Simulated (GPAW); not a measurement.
Crystal: NaTiO2.

```xyz
4
Lattice="1.5066 0.8698 5.3990 -1.5066 0.8698 5.3990 0.0000 -1.7397 5.3990" Properties=species:S:1:pos:R:3 pbc="T T T"
Ti    0.0000    0.0000    8.0986
Na    0.0000    0.0000    0.0000
O     0.0000    0.0000    3.8257
O     0.0000    0.0000   12.3714
```

The cell comes from a database or a generator and needn't be the stable form of this composition.

Base run:

- Program: GPAW 26.7.0
- Functional: PBEsol
- Potentials or basis: PAW data sets generated in the run's folder for this functional
- Cutoff: 800 eV
- Basis: pw
- k mesh: 7 × 7 × 7
- Occupations: fermi-dirac, width 0.05 eV
- Spin: no spin polarisation

Its results: pressure -2.9 GPa.

**Question.** The run is repeated on the same cell with these changes: functional from PBEsol to LDA; potentials or basis from PAW data sets generated in the run's folder for this functional to the program's PAW data sets (release 1.2.1) made for this functional. What comes out?

**Answer.** Pressure -8.8 GPa.

Caveats: an odd number of electrons without spin polarisation forces a metal; a magnetic or distorted state may lie lower.

Not every run made on this cell is shown here.

Wall time of the runs with 4 atoms in the input: LDA band structure, 5 min; PBEsol band structure, 5 min. They ran on one thread of Arm Neoverse V2. Each time covers all that its run computed. The hosts were shared with other jobs.
